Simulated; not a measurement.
# Sr₂NCl (R-3m): gap against strain (isotropic on every length)

A 4-atom cell of Sr₂NCl started from a crystallographic database, relaxed with r2SCAN, then strained (isotropic on every length; changes of length per length, axes as in the cell below) with the atoms relaxed again within the symmetry that is left. Space group R-3m (No. 166), trigonal; a = 3.889 Å, c = 21.102 Å in the conventional setting, 23.03 Å³ an atom. Around Sr lie 3 N at 2.61 Å and 3 Cl at 3.13 Å; around N lie 6 Sr at 2.61 Å; around Cl lie 6 Sr at 3.13 Å. No spin polarisation and no zero-point or thermal motion.

```
CELL_PARAMETERS angstrom
1.94426 1.12252 7.03393
-1.94426 1.12252 7.03393
0.00000 -2.24503 7.03393
ATOMIC_POSITIONS crystal
Sr 0.23020 0.23020 0.23020
Sr 0.76980 0.76980 0.76980
N 0.50000 0.50000 0.50000
Cl 0.00000 0.00000 0.00000
```

Gaps are the least over each mesh (PBE 8×8×8, r2SCAN 8×8×8, HSE06 6×6×6 when unstrained) and the special points, which keep their unstrained names; stress is the change from the unstrained cell, compression positive.

| strain (%) | gap, PBE (eV) | gap, r2SCAN (eV) | gap, HSE06 (eV) | edges, HSE06 | mean stress, r2SCAN (GPa) | energy rise, r2SCAN (meV/atom) |
| --- | --- | --- | --- | --- | --- | --- |
| 0.0 | 1.911 | 2.208 | 2.919 | F | 0.00 | 0.0 |
| +3.73 | 1.629 | 2.074 | 2.549 | F → Γ | -4.57 | 42.1 |
| +5.0 | 1.502 | 1.938 | 2.404 | H₂ → Γ | -5.61 | 72.6 |

Task: Estimate the row for a strain of +0.9 %.

Result:

| strain (%) | gap, PBE (eV) | gap, r2SCAN (eV) | gap, HSE06 (eV) | edges, HSE06 | mean stress, r2SCAN (GPa) | energy rise, r2SCAN (meV/atom) |
| --- | --- | --- | --- | --- | --- | --- |
| +0.9 | 1.945 | 2.268 | 2.914 | F → Γ | -1.34 | 2.7 |

With HSE06 the edges change from F (direct) to F → Γ (indirect) between 0.0 and +0.9 %. With HSE06 the edges change from F → Γ (indirect) to H₂ → Γ (indirect) between +3.73 and +5.0 %. With r2SCAN the edges change from F (direct) to F → Γ (indirect) between +0.9 and +3.73 %. With PBE the edges change from F (direct) to F → Γ (indirect) between 0.0 and +0.9 %.

The runs are scalar-relativistic, without spin-orbit coupling.

Wall time of the runs with 4 atoms in the input: PBE single point (4 runs), 2.8 to 4.5 s each; r2SCAN single point (4 runs), 7.2 to 14 s each; HSE06 single point (4 runs), 2 to 3.6 min each. They ran on 4 threads of Arm Neoverse N1 or Arm Neoverse V1. Launch command of the longest: `dft run input.yaml --threads 4 --pin off --max-ram 3686MiB --backend cpu --events-out ev --progress --plain --runs-dir out`. Each time covers all that its run computed. The hosts were shared with other jobs. The program was a development build.
